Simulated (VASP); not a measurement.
Crystal: ZrGeSe.

```
Zr Ge Se
1.0
     3.69000    0.00000    0.00000
     0.00000    3.69000    0.00000
     0.00000    0.00000    8.24000
Zr Ge Se
2 2 2
Direct
  0.00000 0.50000 0.26800
  0.50000 0.00000 0.73200
  0.00000 0.00000 0.00000
  0.50000 0.50000 0.00000
  0.00000 0.50000 0.61800
  0.50000 0.00000 0.38200
```

```yaml
Program: VASP 6.6.1
Task: relaxation of cell and atoms
Functional: PBEsol
Potentials_or_basis: VASP PAW PBE potentials, release 64 (Zr_sv, Ge_d, Se)
Cutoff: 600 eV
k_mesh: 10 × 10 × 6
Occupations: methfessel-paxton, width 0.1 eV
Spin: no spin polarisation
```

At the start: pressure -0.2 GPa; volume 18.70 Å³/atom.

Problem. Where does the relaxation end?

Solution. Over 10 steps the energy falls by 3.3 meV/atom; space group P4/nmm (No. 129, to 0.05 Å).

Step by step:
```
step  energy change (eV)  largest force (eV/Å)  pressure (GPa)  volume (Å³)
   1              0.0000                0.4671           -0.19       112.20
   2             -0.0144                0.1560            0.23       111.83
   3             -0.0156                0.0878            0.43       111.70
   4             -0.0187                0.0617           -0.30       112.45
   5             -0.0187                0.0613           -0.39       112.48
   6             -0.0195                0.0090            0.15       112.06
   7             -0.0197                0.0241           -0.01       112.18
   8             -0.0197                0.0235            0.01       112.18
   9             -0.0197                0.0118            0.00       112.18
  10             -0.0197                0.0011            0.00       112.19
```

Final structure:
```xyz
6
Lattice="3.6824 0.0000 0.0000 0.0000 3.6824 0.0000 0.0000 0.0000 8.2735" Properties=species:S:1:pos:R:3 pbc="T T T"
Zr    0.0000    1.8412    2.1756
Zr    1.8412    0.0000    6.0979
Ge    0.0000    0.0000    8.2735
Ge    1.8412    1.8412    8.2735
Se    0.0000    1.8412    5.1294
Se    1.8412    0.0000    3.1441
```

Caveat: the PAW data sets were made with another functional, which shifts forces and pressure a little.

Timing: the PBEsol cell relaxation behind this (6 atoms in its input) took 7.5 min of wall time on 4 MPI ranks of Intel Xeon 6975P-C (Granite Rapids). Command: `mpirun -np 4 vasp_std > vasp.out`. The host was shared with other jobs.
